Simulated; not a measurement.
# SiO2 (Cristobalite) (P4_12_12): relaxation of cell and atoms with PBE

Aim: the relaxation of cell and atoms of SiO2 (Cristobalite) with PBE.

All numbers are computed with an electronic-structure code; they aren't measurements. Logs are shortened: lines on timing, memory, paths and dates and some standing lists are left out, and cuts for length are marked.

## Step 1: Starting point

Symmetry: P4_12_12, No. 92, tetragonal system. The conventional cell has a = 4.982 Å, b = 4.982 Å, c = 6.963 Å, α = 90.00°, β = 90.00°, γ = 90.00°. Around Si (site symmetry 2) lie 4 O at 1.60 to 1.61 Å. Around O (site symmetry 1) lie 2 Si at 1.60 to 1.61 Å.

## Step 2: Relaxation of cell and atoms, PBE, target pressure 2 GPa, at which the enthalpy is minimised

Input file input.yaml:

```yaml
crystal:
  lattice:
    - [4.982, 0.0, 0.0]
    - [0.0, 4.982, 0.0]
    - [0.0, 0.0, 6.963]
  atoms:
    - { symbol: Si, position: [0.79897, 0.20103, 0.75] }
    - { symbol: Si, position: [0.70103, 0.70103, 0.5] }
    - { symbol: Si, position: [0.20103, 0.79897, 0.25] }
    - { symbol: Si, position: [0.29897, 0.29897, 0.0] }
    - { symbol: O, position: [0.10347, 0.23989, 0.82187] }
    - { symbol: O, position: [0.26011, 0.60347, 0.07187] }
    - { symbol: O, position: [0.89653, 0.76011, 0.32187] }
    - { symbol: O, position: [0.73989, 0.39653, 0.57187] }
    - { symbol: O, position: [0.60347, 0.26011, 0.92813] }
    - { symbol: O, position: [0.76011, 0.89653, 0.67813] }
    - { symbol: O, position: [0.39653, 0.73989, 0.42813] }
    - { symbol: O, position: [0.23989, 0.10347, 0.17813] }
hamiltonian:
  xc: pbe
  pseudopotentials: { kind: paw }
kpoints:
  mp_grid: { grid: [5, 5, 3] }
scf:
  occupations: { method: fermi_dirac, width: 0.05 }
output:
  forces: true
  stress: true
  eigenvalues: true
relax:
  f_tol: 0.01
  max_steps: 40
  cell: { stress_tol: 0.05, p_target: 2.0 }
```

Potentials or basis: built-in PAW.

On the command line:

```
dft run input.yaml --threads 4 --pin off --max-ram 11264MiB --backend cpu --events-out ev --progress --plain --runs-dir out
```

Log:

```text
Warning: RAYON_NUM_THREADS=4 ignored (pool sized by the plan → 4); use --threads N
Engine: dft, aarch64-unknown-linux-gnu
Pseudopotentials: kind: paw
Pseudopotential: Si, paw, valence charge 4, recommended cutoff 420 eV (normal), Si.paw
Pseudopotential: O, paw, valence charge 6, recommended cutoff 420 eV (normal), O.paw
Functional definition: PBE
  parameter kappa = 0.804
  parameter beta = 0.06672455060314922
  exchange = pbe_x(kappa = kappa, mu = beta*pi^2/3)
  correlation = pbe_c(beta = beta)
Crystal: 12 atoms, lattice volume = 172.824 Å³
Basis set: ecut = 420 eV, 3387 PW (Γ), exchange–correlation on 72×72×96 points (8 copies of the dense FFT grid, shifted against one another)
Bands: 44, of which v1, the nominal top of the filled ones, is band 32 counted from 1 (31 counted from 0)
Symmetry: 8 space group operations
Space group: P41212 (ITA 92), of the structure as read, at distance tolerance 5.6e-5 Å
k-points: 12 of 75 (time reversal used)
Non-local potential: Si, projectors of the file, l = 0: 2, l = 1: 2, l = 2: 2
Non-local potential: O, projectors of the file, l = 0: 2, l = 1: 2, l = 2: 1
PAW form: soft (Blöchl's): semilocal exchange-correlation on the pseudo side does not see the compensation charge
PAW one-centre angular grid: Si, 110 points (default); XC on 64 Gauss nodes
PAW one-centre angular grid: O, 110 points (default); XC on 64 Gauss nodes
Initial density: superposition of atomic densities (neutral atoms: chi_scale 0, normalization atom), corrected by the library's trained network
Initial wavefunctions: pseudopotential atomic-orbital guess
Functional: x = pbe(κ = 0.804, μ = 0.2195149727645171), c = pbe(β = 0.06672455060314922)
SCF iter   1: F=—  HF=-7096.245465 eV  |F-HF|=—  |Δ(HF+E_count)|=         —  Δρ=9.91e-4  dr2=4.92e-4  ethr=1.77e-3  ⟨swp⟩=6.7  Hψ=2786  notcnv=0  defer=30
preconditioner: auto → Resta (q_TF=auto, 2.312 Å⁻¹)  ε∞=2.8  [insulator: Δε(μ)=5.756 eV  Ē_g=16.802 eV  σ=0.050 eV  W_gap=1.00  n_scr=36 (ndim 8)  ℏωp=22.6 eV  f_vac=0.232  D(μ)=0.00/eV (n_scr^D=0)  ε∞_Penn≈2.8]
SCF iter   2: F=—  HF=-7096.248454 eV  |F-HF|=—  |Δ(HF+E_count)|=   2.99e-3  Δρ=5.22e-4  dr2=1.37e-4  ethr=7.69e-7  ⟨swp⟩=2.7  Hψ=1037  notcnv=0  defer=37
SCF iter   3: F=—  HF=-7096.249346 eV  |F-HF|=—  |Δ(HF+E_count)|=   8.93e-4  Δρ=2.11e-4  dr2=4.16e-5  ethr=2.15e-7  ⟨swp⟩=2.0  Hψ=850  notcnv=0  defer=37
SCF iter   4: F=—  HF=-7096.249934 eV  |F-HF|=—  |Δ(HF+E_count)|=   5.88e-4  Δρ=4.12e-5  dr2=1.71e-6  ethr=6.50e-8  ⟨swp⟩=2.0  Hψ=744  notcnv=0  defer=37
SCF iter   5: F=—  HF=-7096.249937 eV  |F-HF|=—  |Δ(HF+E_count)|=   2.13e-6  Δρ=1.40e-5  dr2=2.06e-7  ethr=2.67e-9  ⟨swp⟩=2.2  Hψ=844  notcnv=0  defer=37
SCF iter   6: F=-7096.249937 eV  HF=-7096.249937 eV  |F-HF|=6.38e-9  |Δ(HF+E_count)|=   4.98e-7  Δρ=1.45e-6  dr2=3.17e-9  ethr=1.56e-10  ⟨swp⟩=11.8  Hψ=2609  notcnv=0
SCF 1 converged in 6 iterations: F = -7096.249937 eV  dr2 = 3.17e-9
relax step   1: F+E_penalty+E_count = -7096.24993713 eV  Δ(F+E_penalty+E_count) = +0.000e0 eV  max|allowed force component| = 3.904e-1 eV/Å  Δτ_max = 0.0000 Å  P = +6.293 GPa  Ω = 172.824 Å³  (6 SCF iters, dr2 threshold 1.00e-7 eV, accepted)
Crystal: 12 atoms, lattice volume = 174.189 Å³
Basis set: ecut = 420 eV, 3419 PW (Γ), exchange–correlation on 72×72×96 points (8 copies of the dense FFT grid, shifted against one another)
Initial density: handed on by an earlier stage of this run
Initial wavefunctions: those handed on with the density
iter 1 solved again at ethr=1.69e-5 eV; its pass at ethr=3.10e-3 eV (dr2=1.08e-2 eV) is discarded
SCF iter   1: F=—  HF=-7096.311360 eV  |F-HF|=—  |Δ(HF+E_count)|=         —  Δρ=2.60e-3  dr2=1.00e-2  ethr=1.69e-5  ⟨swp⟩=3.2  Hψ=2159  notcnv=0
preconditioner: auto → Resta (q_TF=auto, 2.309 Å⁻¹)  ε∞=2.8  [insulator: Δε(μ)=5.670 eV  Ē_g=16.684 eV  σ=0.050 eV  W_gap=1.00  n_scr=36 (ndim 8)  ℏωp=22.5 eV  f_vac=0.234  D(μ)=0.00/eV (n_scr^D=0)  ε∞_Penn≈2.8]
SCF iter   2: F=—  HF=-7096.308077 eV  |F-HF|=—  |Δ(HF+E_count)|=   3.28e-3  Δρ=8.60e-4  dr2=1.30e-3  ethr=1.57e-5  ⟨swp⟩=2.0  Hψ=816  notcnv=0
SCF iter   3: F=—  HF=-7096.307654 eV  |F-HF|=—  |Δ(HF+E_count)|=   4.23e-4  Δρ=3.33e-4  dr2=2.54e-4  ethr=2.04e-6  ⟨swp⟩=2.0  Hψ=879  notcnv=0
SCF iter   4: F=—  HF=-7096.308132 eV  |F-HF|=—  |Δ(HF+E_count)|=   4.78e-4  Δρ=6.75e-5  dr2=1.05e-5  ethr=3.98e-7  ⟨swp⟩=2.8  Hψ=874  notcnv=0
SCF iter   5: F=-7096.308135 eV  HF=-7096.308134 eV  |F-HF|=4.05e-7  |Δ(HF+E_count)|=   2.35e-6  Δρ=1.21e-5  dr2=2.95e-7  ethr=1.87e-9  ⟨swp⟩=10.0  Hψ=2874  notcnv=0
[... 87 lines left out ...]
SCF iter   4: F=—  HF=-7096.274955 eV  |F-HF|=—  |Δ(HF+E_count)|=   5.48e-6  Δρ=1.72e-5  dr2=2.83e-7  ethr=1.16e-8  ⟨swp⟩=2.0  Hψ=816  notcnv=0
SCF iter   5: F=—  HF=-7096.274957 eV  |F-HF|=—  |Δ(HF+E_count)|=   1.80e-6  Δρ=2.78e-6  dr2=1.26e-8  ethr=4.42e-10  ⟨swp⟩=2.9  Hψ=979  notcnv=0
SCF iter   6: F=-7096.274957 eV  HF=-7096.274957 eV  |F-HF|=4.70e-10  |Δ(HF+E_count)|=   2.43e-8  Δρ=3.59e-7  dr2=2.04e-10  ethr=1.09e-11  ⟨swp⟩=7.1  Hψ=2193  notcnv=0
SCF 10 converged in 6 iterations: F = -7096.274957 eV  dr2 = 2.04e-10
relax step  10: F+E_penalty+E_count = -7096.27495708 eV  Δ(F+E_penalty+E_count) = +2.844e-3 eV  max|allowed force component| = 1.509e-4 eV/Å  Δτ_max = 0.0036 Å  P = +1.994 GPa  Ω = 164.817 Å³  energy of the carried Pulay correction = +1.116e-3 eV  (6 SCF iters, dr2 threshold 6.98e-9 eV, accepted)
iter 1 solved again at ethr=1.34e-7 eV; its pass at ethr=3.10e-3 eV (dr2=8.59e-5 eV) is discarded
SCF iter   1: F=—  HF=-7096.273975 eV  |F-HF|=—  |Δ(HF+E_count)|=         —  Δρ=1.85e-5  dr2=8.60e-8  ethr=1.34e-7  ⟨swp⟩=3.8  Hψ=4167  notcnv=0
preconditioner: auto → Resta (q_TF=auto, 2.330 Å⁻¹)  ε∞=2.9  [insulator: Δε(μ)=5.669 eV  Ē_g=16.651 eV  σ=0.050 eV  W_gap=1.00  n_scr=36 (ndim 8)  ℏωp=23.1 eV  f_vac=0.184  D(μ)=0.00/eV (n_scr^D=0)  ε∞_Penn≈2.9]
SCF iter   2: F=—  HF=-7096.273793 eV  |F-HF|=—  |Δ(HF+E_count)|=   1.82e-4  Δρ=8.59e-6  dr2=2.23e-8  ethr=1.34e-10  ⟨swp⟩=2.8  Hψ=1082  notcnv=0
SCF iter   3: F=—  HF=-7096.273793 eV  |F-HF|=—  |Δ(HF+E_count)|=   3.28e-8  Δρ=3.88e-6  dr2=3.23e-9  ethr=3.49e-11  ⟨swp⟩=2.0  Hψ=816  notcnv=0
SCF iter   4: F=-7096.273793 eV  HF=-7096.273793 eV  |F-HF|=2.09e-11  |Δ(HF+E_count)|=   9.20e-9  Δρ=2.02e-7  dr2=2.18e-11  ethr=1.00e-12  ⟨swp⟩=5.6  Hψ=2409  notcnv=0
SCF 11 converged in 4 iterations: F = -7096.273793 eV  dr2 = 2.18e-11
relax step  11: F+E_penalty+E_count = -7096.27379290 eV  Δ(F+E_penalty+E_count) = +1.164e-3 eV  max|allowed force component| = 1.583e-4 eV/Å  Δτ_max = 0.0000 Å  P = +1.990 GPa  Ω = 164.817 Å³  stress off target by 1.32e-2 GPa  SCF on the basis re-selected at this cell (its energy is not comparable with the rows above)  (4 SCF iters)
basis re-selected at this cell: Δ(F+E_penalty+E_count) = +1.164e-3 eV, ΔP = -0.004 GPa vs the last step (what re-selecting the basis moved, of the pressure what is left beyond the Pulay correction that the steps carried, after the strain that the cell walked since its last selection, with what the two solves' SCF thresholds leave and, on support functions, any second-order correction that the steps lacked; it is no measure of the basis error at this ecutwfc). This SCF's stress stands 1.32e-2 GPa from its target on what of the cell is left free (relax.cell.stress_tol is 5.00e-2 GPa) and its largest allowed force component is 1.58e-4 eV/Å (relax.f_tol is 1.00e-2 eV/Å): within both
SCF converged after 4 iterations
Free energy (F): -7096.273793 eV
Harris-Foulkes:  -7096.273793 eV  (|F-HF|=2.09e-11)
Internal energy: -7096.273793 eV  (E = F + TS)
E sigma→0 (E₀):  -7096.273793 eV
Fermi energy:    4.614741 eV
--- Per-component energies (eV) ---
  E_band       = -325.563231
  E_kinetic    = 1607.396406
  E_local      = -4250.882632  (includes V_loc(G=0)·N_el)
  E_nonlocal   = 480.100435
  E_hartree    = 1545.636385
  E_xc         = -816.708564
  E_vxc        = -947.889653  (∫ρ·V_xc dr)
  E_paw        = -3324.259308  (= ΣΔE_a)
  E_vpaw       = -305.581063  (= ΣTr[D̂ρ^β])
  E_aug_tail   = 0.020625  (compensation charges beyond the density's cutoff)
  E_ewald      = -2337.577140
  E_smearing   = -0.000000  (= −TS)
  E_closure    = -0.000000  (closes the sum)
  Σ components = -7096.273793   (vs F -7096.273793, Δ=0.00e0)
--- Forces (eV/Å), atoms counted from 1 ---
  atom   1  Si     0.00004847    -0.00004847    -0.00000000
  atom   2  Si    -0.00004847    -0.00004847     0.00000000
  atom   3  Si    -0.00004847     0.00004847    -0.00000000
  atom   4  Si     0.00004847     0.00004847     0.00000000
  atom   5  O      0.00011101    -0.00003551    -0.00015825
  atom   6  O      0.00003551     0.00011101    -0.00015825
  atom   7  O     -0.00011101     0.00003551    -0.00015825
  atom   8  O     -0.00003551    -0.00011101    -0.00015825
  atom   9  O      0.00011101     0.00003551     0.00015825
  atom  10  O      0.00003551    -0.00011101     0.00015825
  atom  11  O     -0.00011101    -0.00003551     0.00015825
  atom  12  O     -0.00003551     0.00011101     0.00015825
  max |Σ_I F_I| component: 1.68e-17 eV/Å
--- Stress (GPa, compression-positive) ---
        1.991406      -0.000000       0.000000
       -0.000000       1.991406       0.000000
        0.000000       0.000000       1.986819
  P = ⅓ Tr σ = 1.9899 GPa (19.899 kbar)
--- Band table (eV; the first three rows and the last of 12) ---
  k-point 0: bands = ["-17.6170", "-16.7021", "-16.7021", "-15.5664", "-15.5008", "-15.5005", "-15.4989", "-15.4989", "-7.4630", "-5.4181", "-5.4181", "-3.9331", "-3.7737", "-3.7737", "-3.2877", "-3.0965", "-1.2522", "-1.2010", "-1.2010", "-0.5731", "-0.3676", "-0.0858", "0.1294", "0.1545", "0.1545", "0.3128", "0.5183", "0.5183", "1.0347", "1.3436", "1.3436", "1.7600", "7.4288", "10.5728", "10.5728", "11.1102", "11.1102", "11.3208", "12.0796", "12.5513", "13.0036", "13.0036", "13.3420", "13.6294"]
  k-point 1: bands = ["-17.5018", "-17.1769", "-16.1759", "-15.7408", "-15.5020", "-15.5018", "-15.4985", "-15.4965", "-7.1644", "-6.3915", "-4.5639", "-4.0772", "-3.7316", "-3.5773", "-3.4724", "-3.2601", "-1.1404", "-1.1310", "-0.9959", "-0.5772", "-0.2964", "-0.0536", "-0.0533", "-0.0497", "0.0886", "0.1549", "0.5521", "1.0017", "1.0380", "1.0901", "1.3239", "1.5755", "8.0753", "9.5366", "10.7429", "11.2646", "11.3612", "11.7163", "11.8736", "12.5748", "12.6796", "13.0172", "13.1860", "13.2174"]
  k-point 2: bands = ["-17.5311", "-16.7832", "-16.6043", "-15.6394", "-15.5732", "-15.5292", "-15.4985", "-15.4982", "-7.2664", "-5.6332", "-5.1964", "-3.8838", "-3.8307", "-3.6889", "-3.3212", "-3.1191", "-1.4410", "-1.1263", "-1.0653", "-0.4974", "-0.3886", "-0.1881", "-0.0719", "0.1704", "0.1961", "0.2072", "0.5767", "0.6711", "0.9459", "1.2608", "1.3076", "1.6519", "7.8741", "10.6615", "10.6923", "10.9057", "10.9862", "11.7124", "11.9512", "12.0833", "12.8616", "12.8750", "13.2084", "13.3312"]
  k-point 11: bands = ["-16.9268", "-16.8131", "-16.5048", "-16.3783", "-15.5889", "-15.5840", "-15.5750", "-15.5727", "-6.0065", "-5.7928", "-5.1693", "-4.9828", "-3.2239", "-3.1936", "-3.1252", "-3.0868", "-1.3835", "-1.2668", "-1.0328", "-0.9264", "-0.7151", "-0.5416", "-0.2868", "-0.1575", "0.3069", "0.4099", "0.5058", "0.5967", "1.0011", "1.1114", "1.3422", "1.3817", "10.2267", "10.4559", "10.8593", "10.9747", "11.4426", "11.5795", "11.6954", "11.8201", "12.0546", "12.2699", "12.4786", "12.6587"]
--- Relaxed structure (8 steps of the walk, 8 accepted, 3 SCFs on fresh bases) ---
  F+E_penalty+E_count = -7096.27379290 eV   max|allowed force component| = 1.583e-4 eV/Å   (the final SCF, on the basis selected at the relaxed cell)
  cell:  # Å, volume = 164.8169 Å³
    - [4.927549938688753, -3.4451350999472536e-34, 4.9872664339342795e-18]
    - [-1.205797284981539e-33, 4.927549938688753, 1.7223771618299945e-33]
    - [6.970360533818624e-18, 2.407298885336781e-33, 6.7879674145899775]
  atoms:
    - { symbol: Si, position: [0.8110045447763103, 0.18899545522368968, 0.75] }
    - { symbol: Si, position: [0.6889954552236898, 0.6889954552236899, 0.5] }
    - { symbol: Si, position: [0.18899545522368968, 0.8110045447763103, 0.25] }
    - { symbol: Si, position: [0.31100454477631034, 0.31100454477631034, -5.214325977229136e-20] }
    - { symbol: O, position: [0.12740699353831558, 0.23420109270131545, 0.8089240276251919] }
    - { symbol: O, position: [0.26579890729868455, 0.6274069935383154, 0.058924027625191853] }
    - { symbol: O, position: [0.8725930064616847, 0.7657989072986843, 0.30892402762519183] }
    - { symbol: O, position: [0.7342010927013156, 0.37259300646168436, 0.5589240276251919] }
    - { symbol: O, position: [0.6274069935383154, 0.26579890729868455, 0.9410759723748082] }
    - { symbol: O, position: [0.7657989072986843, 0.8725930064616847, 0.6910759723748081] }
    - { symbol: O, position: [0.37259300646168436, 0.7342010927013156, 0.44107597237480817] }
    - { symbol: O, position: [0.23420109270131545, 0.12740699353831558, 0.19107597237480814] }
```

Run time: 26 s. Hardware: 4 threads of Arm Neoverse V2, shared host; peak memory 0.49 GiB.

Results:

```
Free energy                                            : -7096.2738 eV
Relaxed volume                                         : 13.73 Å³/atom
Relaxed cell                                           : a = 4.928 Å, b = 4.928 Å, c = 6.788 Å, α = 90.00°, β = 90.00°, γ = 90.00°
Space group after relaxing (to 0.05 Å)                 : P4_12_12 (No. 92)
Energy change on relaxing (the enthalpy is what falls) : -2.0 meV/atom
Ionic steps                                            : 11
Pressure after relaxing                                : 2.0 GPa
Band gap on the k mesh                                 : 5.67 eV, direct
```

The path:
```
step  energy change (eV)  largest force (eV/Å)  volume (Å³)
   1              0.0000                0.4092       172.82
   2             -0.0582                0.2852       174.19
   3             -0.0978                0.1006       175.05
   4             -0.0960                0.0804       173.26
   5             -0.0618                0.0161       166.64
   6             -0.0593                0.0021       166.36
   7             -0.0420                0.0021       166.36
   8             -0.0320                0.0012       165.14
   9             -0.0279                0.0012       165.14
  10             -0.0250                0.0002       164.82
  11             -0.0239                0.0002       164.82
```

Final structure:
```
CELL_PARAMETERS angstrom
4.92755 0.00000 0.00000
0.00000 4.92755 0.00000
0.00000 0.00000 6.78797
ATOMIC_POSITIONS crystal
Si 0.81100 0.18900 0.75000
Si 0.68900 0.68900 0.50000
Si 0.18900 0.81100 0.25000
Si 0.31100 0.31100 0.00000
O 0.12741 0.23420 0.80892
O 0.26580 0.62741 0.05892
O 0.87259 0.76580 0.30892
O 0.73420 0.37259 0.55892
O 0.62741 0.26580 0.94108
O 0.76580 0.87259 0.69108
O 0.37259 0.73420 0.44108
O 0.23420 0.12741 0.19108
```

Caveat: odd divisions of the mesh miss points on the zone boundary, where band edges often lie, so the gap on the mesh can be too wide; the plane-wave basis is chosen anew once the cell has moved, so the energies of steps on either side of that aren't comparable; the pressure holds a Pulay correction of +0.6 GPa for the finite cutoff. Expect the measured gap to be larger: semilocal functionals such as PBE lack the derivative discontinuity.
